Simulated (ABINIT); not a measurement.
# SnS (Cmcm) in ABINIT: a series of runs, part 2 of 2

ABINIT 10.8.3 (patched build). Earlier steps stand in the parts before.

## 4. Single point, PBEsol

Contents of run.abi:

```
pp_dirpath "./"
pseudos "Sn.GGA_PBE-JTH.xml, S.GGA_PBE-JTH.xml"

acell 3*1.0
rprim
     3.9192919825   -10.8470279554     0.0000000000
     3.9192919825    10.8470279554     0.0000000000
     0.0000000000     0.0000000000     7.8933860226
ntypat 2
znucl 50 16
natom 4
typat 1 1 2 2
xred
     0.1200000000     0.8800000000     0.7500000000
     0.8800000000     0.1200000000     0.2500000000
     0.3490000000     0.6510000000     0.7500000000
     0.6510000000     0.3490000000     0.2500000000
chkprim 0
chksymtnons 0
tolsym 1.0e-6

ecut 26.0
pawecutdg 48.0
pawxcdev 0

kptopt 1
ngkpt 7 7 7
nshiftk 1
shiftk 0.0 0.0 0.0

ixc -116133

nband 24
occopt 3
tsmear 0.05 eV

nstep 100
tolvrs 1.0e-9

iomode 3
prtwf 0
prtden 0
prteig 0
prtebands 0
```

Potentials or basis: JTH PAW PBE v2.0.

Command:

```bash
$ abinit run.abi > log 2>&1
```

run.abo:

```text
.Version 10.8.3 of ABINIT
 Symmetries : space group Cm c m (# 63); Bravais oC (1-face-center ortho.)
================================================================================
 Values of the parameters that define the memory need of the present run
     intxc =       0    ionmov =       0      iscf =      17    lmnmax =      18
     lnmax =       6     mgfft =      54  mpssoang =       3    mqgrid =    3001
     natom =       4  nloc_mem =       2    nspden =       1   nspinor =       1
    nsppol =       1      nsym =       8    n1xccc =       1    ntypat =       2
    occopt =       3   xclevel =       2
       mpw =        4271          nfft =      116640          nkpt =          64
 PAW method is used; the additional fine FFT grid is defined by:
   mgfftf=        72    nfftf =    259200
================================================================================
================================================================================

--------------------------------------------------------------------------------
------------- Echo of variables that govern the present computation ------------
--------------------------------------------------------------------------------
 -outvars: echo values of preprocessed input variables --------
            acell      1.0000000000E+00  1.0000000000E+00  1.0000000000E+00 Bohr
              amu      1.18710000E+02  3.20660000E+01
          chkprim           0
      chksymtnons           0
             ecut      2.60000000E+01 Hartree
                       outvar_i_n : Printing only first  50 k-points.
              ixc     -116133
[... 248 lines left out ...]
Total energy DC (eV): -3.57732448729520E+05
...

 Cartesian components of stress tensor (hartree/bohr^3)
  sigma(1 1)=  1.70621922E-04  sigma(3 2)=  0.00000000E+00
  sigma(2 2)=  1.20809549E-04  sigma(3 1)=  0.00000000E+00
  sigma(3 3)=  1.70997082E-04  sigma(2 1)=  0.00000000E+00

-Cartesian components of stress tensor (GPa)         [Pressure= -4.5350E+00 GPa]
- sigma(1 1)=  5.01987027E+00  sigma(3 2)=  0.00000000E+00
- sigma(2 2)=  3.55433964E+00  sigma(3 1)=  0.00000000E+00
- sigma(3 3)=  5.03090785E+00  sigma(2 1)=  0.00000000E+00

== END DATASET(S) ==============================================================
================================================================================

 -outvars: echo values of variables after computation  --------
            acell      1.0000000000E+00  1.0000000000E+00  1.0000000000E+00 Bohr
           etotal     -1.6010127199E+02
            fcart     -8.5313007437E-19 -9.0678702816E-03  7.0357394873E-29
                       1.4991860914E-18  9.0678702816E-03 -5.7565141260E-29
                       3.5113848466E-20  1.7437468861E-03  1.9188380420E-29
                      -6.8116986546E-19 -1.7437468861E-03 -3.1980634033E-29
            rprim      3.9192919825E+00 -1.0847027955E+01  0.0000000000E+00
                       3.9192919825E+00  1.0847027955E+01  0.0000000000E+00
                       0.0000000000E+00  0.0000000000E+00  7.8933860226E+00
           strten      1.7062192241E-04  1.2080954881E-04  1.7099708224E-04
                       0.0000000000E+00  0.0000000000E+00  0.0000000000E+00
           xangst      2.0739999986E+00  4.3623999971E+00  3.1327499979E+00
                       2.0739999986E+00 -4.3623999971E+00  1.0442499993E+00
                       2.0739999986E+00  1.7334799988E+00  3.1327499979E+00
                       2.0739999986E+00 -1.7334799988E+00  1.0442499993E+00
             xred      1.2000000000E-01  8.8000000000E-01  7.5000000000E-01
                       8.8000000000E-01  1.2000000000E-01  2.5000000000E-01
                       3.4900000000E-01  6.5100000000E-01  7.5000000000E-01
                       6.5100000000E-01  3.4900000000E-01  2.5000000000E-01
 Calculation completed.
```

Results:

- Free energy: -4356.5776 eV
- Pressure: -4.5 GPa
- Largest force: 0.466 eV/Å
- Band gap on the k mesh: 0.78 eV, indirect (least direct gap 0.91 eV)
- Valence electrons inside the program's atomic spheres: Sn 11.75; S 3.51

Forces on the atoms (eV/Å):
```
Sn   0.000 -0.466  0.000
Sn   0.000  0.466  0.000
S    0.000  0.090  0.000
S    0.000 -0.090  0.000
```

Stress tensor (GPa, compression positive):
```
-5.02  0.00  0.00
 0.00 -3.55  0.00
 0.00  0.00 -5.03
```

Levels at points of the mesh, in eV from the valence-band top:
| k point | band 18 | band 19 | band 20 | band 21 | band 22 | band 23 |
| --- | --- | --- | --- | --- | --- | --- |
| (0.00, 0.00, 0.00) | -2.17 | -1.68 | -0.52 | 3.76 | 3.88 | 4.04 |

Caveat: the PAW data sets were made with another functional, which shifts forces and pressure a little; spin-orbit coupling is left out, which moves the levels of the heavy elements; an odd mesh through Γ misses points on the zone boundary, where band edges often lie; the cell was measured hot, at 905 K.

## 5. Summary

```csv
level,gap on the mesh (eV),pressure (GPa),largest force (eV/Å)
PBE,0.84,-1.6,0.40
LDA,0.80,-5.9,0.54
PBEsol,0.78,-4.5,0.47
```

Alike in all rows: task single point; potentials or basis JTH PAW PBE v2.0; no spin polarisation; cell as given; k mesh 7 × 7 × 7; cutoff (eV) 707; smearing fermi-dirac 0.05 eV.

On the cell as given the gap runs from 0.78 eV (PBEsol) to 0.84 eV (PBE). The pressure there spans -5.9 GPa (LDA) to -1.6 GPa (PBE); a positive pressure means that this level wants a larger cell, a negative one a smaller.

Caveats: spin-orbit coupling is left out, which moves the levels of the heavy elements; an odd mesh through Γ misses points on the zone boundary, where band edges often lie; the cell was measured hot, at 905 K; the PAW data sets were made with another functional, which shifts forces and pressure a little (some runs).

Absolute energies hang on the potentials; compare differences alone.
